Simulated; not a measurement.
NbIr:

```
Ir Nb
1.0
     2.85035    0.00000    0.00000
     0.00000    2.85035    0.00000
     0.00000    0.00000    3.86100
Ir Nb
1 1
Direct
  0.00000 0.00000 0.00000
  0.50000 0.50000 0.50000
```

Base run:

```yaml
Program: an electronic-structure code
Functional: PBE
Potentials_or_basis: built-in PAW
Cutoff: 250 eV
Density_cutoff: 1000 eV
k_mesh: 9 × 9 × 7
Occupations: fermi-dirac, width 0.05 eV
Spin: no spin polarisation
```

Its results: band gap on the k mesh none (metal or under the smearing width); pressure 9.2 GPa.

**Question.** The run is repeated on the same cell with these changes: cutoff from 250 eV to 420 eV (not typed: the program's choice for these potentials); k mesh from 9 × 9 × 7 to 13 × 13 × 10. What comes out?

**Answer.** Band gap on the k mesh none (metal or under the smearing width); pressure 6.5 GPa.

Caveats: the pressure holds a Pulay correction of +65.3 GPa for the finite cutoff (some runs); the cutoff lies under the one recommended for these potentials (some runs).

Of two timed runs behind this (PBE single point; inputs of 2 atoms), the shorter took 0.56 s of wall time and the longer 1.9 s, on 2 threads of Arm Neoverse V2. The hosts were shared, and the program was a development build.
